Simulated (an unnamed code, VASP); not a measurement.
## One calculation of BAs, two programs

Contents of INCAR:

```
PREC = Accurate ; ENCUT = 520
EDIFF = 1E-6 ; ISMEAR = 0
SIGMA = 0.05 ; LREAL = F
LASPH = T ; NELM = 100
ALGO = Fast ; ISIF = 2
LWAVE = F ; LCHARG = T
LELF = T ; LVHAR = T
NBANDS = 16
```

KPOINTS

```
Automatic mesh
0
Gamma
  9 9 6
```

The input POSCAR:

```
BAs
1.0
    3.3909340058      0.0000000000      0.0000000000
   -1.6954670029      2.9366349916      0.0000000000
    0.0000000000      0.0000000000      5.6095460000
B As
2 2
Direct
    0.2822544623      0.5645089246      0.4281562638
    0.6666666667      0.3333333333      0.8746760000
    0.3333333333      0.6666666667      0.0003230000
    0.6666666667      0.3333333333      0.5003230000
```

Input for the unnamed code:

```yaml
crystal:
  lattice:
    - [3.3909340058, 0.0, 0.0]
    - [-1.6954670029, 2.9366349916, 0.0]
    - [0.0, 0.0, 5.609546]
  atoms:
    - { symbol: B, position: [0.2822544623, 0.5645089246, 0.4281562638] }
    - { symbol: B, position: [0.6666666667, 0.3333333333, 0.874676] }
    - { symbol: As, position: [0.3333333333, 0.6666666667, 0.000323] }
    - { symbol: As, position: [0.6666666667, 0.3333333333, 0.500323] }
basis:
  ecutwfc: 420
kpoints:
  mp_grid: { grid: [9, 9, 6] }
hamiltonian:
  xc: lda
scf:
  occupations: { method: gaussian, width: 0.05 }
output:
  forces: true
  stress: true
  eigenvalues: true
```

Alike in both runs: task single point; functional LDA; k mesh 9 × 9 × 6; occupations gaussian, width 0.05 eV; no spin polarisation.

```csv
,VASP,unnamed code
version,VASP 6.6.1,unnamed code
potentials or method,"VASP PAW LDA potentials, release 64 (B, As)","scalar-relativistic, plane waves, PAW"
plane-wave cutoff (eV),520,420
valence electrons in the cell,16,36
```

|  | VASP | unnamed code | unnamed code less VASP |
| --- | --- | --- | --- |
| gap on the k mesh at the Fermi level (eV) | none | none | - |
| pressure (GPa) | -0.3 | -1.2 | -0.87 |
| largest component of the traceless stress (GPa) | 10.59 | 10.03 | -0.557 |
| rms of the force components (eV/Å) | 2.127 | 2.099 | -0.0278 |

Atom by atom the forces differ by 0.030 eV/Å (rms over components). A gap of «none» marks a metal or a gap that the smearing closes. The two sets of potentials don't hold the same shells in valence.

Caveats: forces of over 1 eV/Å show positions far from the minimum, so gaps and moduli don't describe the material at rest.

Cost of the runs:

- unnamed code: 18 s of wall time on 1 thread (processor not recorded), started by `dft run input.yaml --threads 1 --pin off --max-ram 1228MiB --backend cpu --events-out ev --progress --plain --runs-dir out`.

Each run was timed once on a host shared with other jobs, which can slow it. A time includes anything else that the run computed. The unnamed code was a development build. These times show the scale of the cost.
